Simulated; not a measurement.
A run of the program:

The input input.yaml:

```yaml
crystal:
  lattice:
    - [3.864, 0.0, 0.0]
    - [0.0, 3.864, 0.0]
    - [0.0, 0.0, 3.864]
  atoms:
    - { symbol: Pt, position: [0.5, 0.5, 0.0] }
    - { symbol: Pt, position: [0.5, 0.0, 0.5] }
    - { symbol: Pt, position: [0.0, 0.5, 0.5] }
    - { symbol: Fe, position: [0.0, 0.0, 0.0], spin: 3.0 }
hamiltonian:
  xc: pbe
  pseudopotentials: { kind: paw }
magnetization:
  spin_polarized: true
kpoints:
  mp_grid: { grid: [7, 7, 7] }
scf:
  occupations: { method: gaussian, width: 0.022 }
output:
  forces: true
  stress: true
  eigenvalues: true
```

Potentials or basis: built-in PAW.

Command:

```console
$ dft run input.yaml --threads 2 --pin off --max-ram 5632MiB --backend cpu --events-out ev --progress --plain --runs-dir out
```

Hardware: 2 threads of AMD EPYC 7R43 64-Core Processor (Zen 3), with other jobs on the host.

**Question.** How long does it take, and how much memory?

**Answer.** Wall time 3.7 s on 2 threads of AMD EPYC 7R43 64-Core Processor (Zen 3) (shared host), peak memory 0.46 GiB. Counts: scf iterations 12, plane waves 1141, k points 20, bands 44.
